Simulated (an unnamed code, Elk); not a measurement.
Files that Elk wrote for GeP, in atomic units. Theory: DFT, PBE, all-electron APW+lo, Dirac cores, scalar-relativistic bands (Elk 11.2.3 with local patches).

```xyz
2
Lattice="-1.7720 1.7720 2.7905 1.7720 -1.7720 2.7905 1.7720 1.7720 -2.7905" Properties=species:S:1:pos:R:3 pbc="T T T"
Ge    0.0000    0.0000    0.0000
P     0.0000    0.0000    2.3831
```

The cell is COD entry 1528443, as deposited and not checked against the literature; nothing was relaxed.

Settings: a Γ-centred 13×13×13 k mesh, Fermi–Dirac smearing of 0.0272 eV, R·Kmax = 8 on the mean sphere radius, lmax = 10, no spin polarisation; Elk's stock basis has no local orbital for empty d or f shells, so empty levels can lie too high; the unnamed code's LAPW agrees with Elk's plain run of this crystal in finding no gap (where the two part, Elk's levels and gaps are left out).

EVALCORE.OUT

```
Species :    1 (Ge), atom :    1
 n =  1, l =  0, k =  1 :   -402.2381882    
 n =  2, l =  0, k =  1 :   -49.93354272    
 n =  2, l =  1, k =  1 :   -44.36318467    
 n =  2, l =  1, k =  2 :   -43.19186022    
 n =  3, l =  0, k =  1 :   -5.732879155    
 n =  3, l =  1, k =  1 :   -3.896703563    
 n =  3, l =  1, k =  2 :   -3.739609571    
Species :    2 (P), atom :    1
 n =  1, l =  0, k =  1 :   -76.09747208    
 n =  2, l =  0, k =  1 :   -5.909749559    
 n =  2, l =  1, k =  1 :   -4.112667414    
 n =  2, l =  1, k =  2 :   -4.078995819
```

LINENGY.OUT

```
Species : 1 (Ge), atom : 1
 APW functions :
  l = 0, energy derivative = 0 :   0.1500000000    
  l = 1, energy derivative = 0 :   0.1500000000    
  l = 2, energy derivative = 0 :   0.1500000000    
  l = 3, energy derivative = 0 :   0.1500000000    
  l = 4, energy derivative = 0 :   0.1500000000    
  l = 5, energy derivative = 0 :   0.1500000000    
  l = 6, energy derivative = 0 :   0.1500000000    
  l = 7, energy derivative = 0 :   0.1500000000    
  l = 8, energy derivative = 0 :   0.1500000000    
  l = 9, energy derivative = 0 :   0.1500000000    
  l = 10, energy derivative = 0 :   0.1500000000    
 local-orbital functions :
  l.o. = 1, l = 0, energy derivative = 0 :   0.1500000000    
  l.o. = 1, l = 0, energy derivative = 1 :   0.1500000000    
  l.o. = 2, l = 1, energy derivative = 0 :   0.1500000000    
  l.o. = 2, l = 1, energy derivative = 1 :   0.1500000000    
  l.o. = 3, l = 2, energy derivative = 0 :   0.1500000000    
  l.o. = 3, l = 2, energy derivative = 1 :   0.1500000000    
  l.o. = 4, l = 2, energy derivative = 0 :   0.1500000000    
  l.o. = 4, l = 2, energy derivative = 0 :  -0.6188479118    
  l.o. = 5, l = 0, energy derivative = 0 :   0.1500000000    
  l.o. = 5, l = 0, energy derivative = 0 :   0.4552499153    
  l.o. = 6, l = 2, energy derivative = 0 :   0.1500000000    
  l.o. = 6, l = 2, energy derivative = 1 :   0.1500000000    
  l.o. = 6, l = 2, energy derivative = 2 :   0.1500000000    
Species : 2 (P), atom : 1
 APW functions :
  l = 0, energy derivative = 0 :   0.1500000000    
  l = 1, energy derivative = 0 :   0.1500000000    
  l = 2, energy derivative = 0 :   0.1500000000    
  l = 3, energy derivative = 0 :   0.1500000000    
  l = 4, energy derivative = 0 :   0.1500000000    
  l = 5, energy derivative = 0 :   0.1500000000    
  l = 6, energy derivative = 0 :   0.1500000000    
  l = 7, energy derivative = 0 :   0.1500000000    
  l = 8, energy derivative = 0 :   0.1500000000    
  l = 9, energy derivative = 0 :   0.1500000000    
  l = 10, energy derivative = 0 :   0.1500000000    
 local-orbital functions :
  l.o. = 1, l = 0, energy derivative = 0 :   0.1500000000    
  l.o. = 1, l = 0, energy derivative = 1 :   0.1500000000    
  l.o. = 2, l = 1, energy derivative = 0 :   0.1500000000    
  l.o. = 2, l = 1, energy derivative = 1 :   0.1500000000    
  l.o. = 3, l = 0, energy derivative = 0 :   0.1500000000    
  l.o. = 3, l = 0, energy derivative = 0 :   0.4247596472
```

EFG.OUT

```
(electric field gradient tensor is in Cartesian coordinates)
Species :    1 (Ge), atom :    1
 EFG tensor :
 -0.1569616555     -0.1231324323E-15 -0.2449831586E-17
 -0.1231324323E-15 -0.1569616555      0.2570836972E-16
 -0.2449831586E-17  0.2570836972E-16  0.3139233110    
 trace :   0.6661338148E-15
 eigenvalues :
 -0.1569616555     -0.1569616555      0.3139233110    
Species :    2 (P), atom :    1
 EFG tensor :
 -0.1081376292     -0.1489601347E-15 -0.2422843102E-16
 -0.1489601347E-15 -0.1081376292      0.3704117252E-16
 -0.2422843102E-16  0.3704117252E-16  0.2162752585    
 trace :  -0.4996003611E-15
 eigenvalues :
 -0.1081376292     -0.1081376292      0.2162752585
```

(1) Convert the first atom's largest eigenvalue in EFG.OUT to Vzz in SI units.

(2) The reference level, the Fermi level, lies at 0.28657 Ha. How far below it, in eV, is the 3p3/2 level of the first atom?

Results:

(1) Elk prints second derivatives of an electron's potential energy, so Vzz = −(0.3139) × 9.7174×10²¹ V/m² = -3.05×10²¹ V/m².

(2) 109.56 eV.

Wall times with 2 atoms in the input: unnamed code, 73 s, on one thread (processor not recorded). The unnamed code was a development build.
